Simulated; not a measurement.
**ZrCo$_{3}$B$_{2}$ (P6/mmm)**

Method: DFT PBEsol, scalar-relativistic, plane waves, PAW.

Settings: cutoff 420 eV, Γ-centred mesh 12×12×12 on the computed 6-atom cell, Gaussian smearing of 0.10 eV; no spin polarisation.

The structure is relaxed at this level of theory with its symmetry kept. Whether it is the stable form of this composition wasn't checked.

```cif
data_structure
_symmetry_space_group_name_H-M 'P6/mmm'
_symmetry_Int_Tables_number 191
_cell_length_a 4.7949
_cell_length_b 4.7949
_cell_length_c 3.0224
_cell_angle_alpha 90.000
_cell_angle_beta 90.000
_cell_angle_gamma 120.000
_cell_volume 60.18
loop_
_atom_site_label
_atom_site_type_symbol
_atom_site_symmetry_multiplicity
_atom_site_Wyckoff_symbol
_atom_site_fract_x
_atom_site_fract_y
_atom_site_fract_z
_atom_site_occupancy
Zr1 Zr 1 a 0.00000 0.00000 0.00000 1
Co1 Co 3 g 0.50000 0.00000 0.50000 1
B1 B 2 c 0.33333 0.66667 0.00000 1
```

```json
{
  "Space group": "P6/mmm (No. 191)",
  "Volume per atom": "10.03 Å³",
  "Formation energy from the elements' standard states (uncorrected)": "-0.643 eV/atom",
  "Kohn–Sham band gap": "none (metal)",
  "Density of states at the Fermi level": "3.54 states/eV per cell",
  "Löwdin character within 0.5 eV of the Fermi level": "Co 3d 62 %, Zr 4d 21 %, B 2p 11 %",
  "Bulk modulus": "267 GPa",
  "Its pressure derivative": "4.2",
  "Bader charges (e)": "Zr (1 in the cell) 1.60, Co (3 in the cell) -0.30, B (2 in the cell) -0.35"
}
```

A ferromagnetic start lost its moments in a first run, so spin was left out; other magnetic orders weren't tried.

Run times: 9 of the runs behind this (inputs of 2 to 12 atoms) needed 0.59 s to 2.2 min of wall time each (median 60 s), on 1 to 8 threads of Arm Neoverse V1 (where recorded). For example: PBEsol fixed-volume relaxation (4 runs), 53 to 86 s each on one thread; PBEsol cell relaxation, 2.1 min on one thread; PBEsol single point, 2.2 min on one thread. The times give a sense of scale, and aren't a controlled comparison. Some hosts were shared with other jobs. The program was a development build.
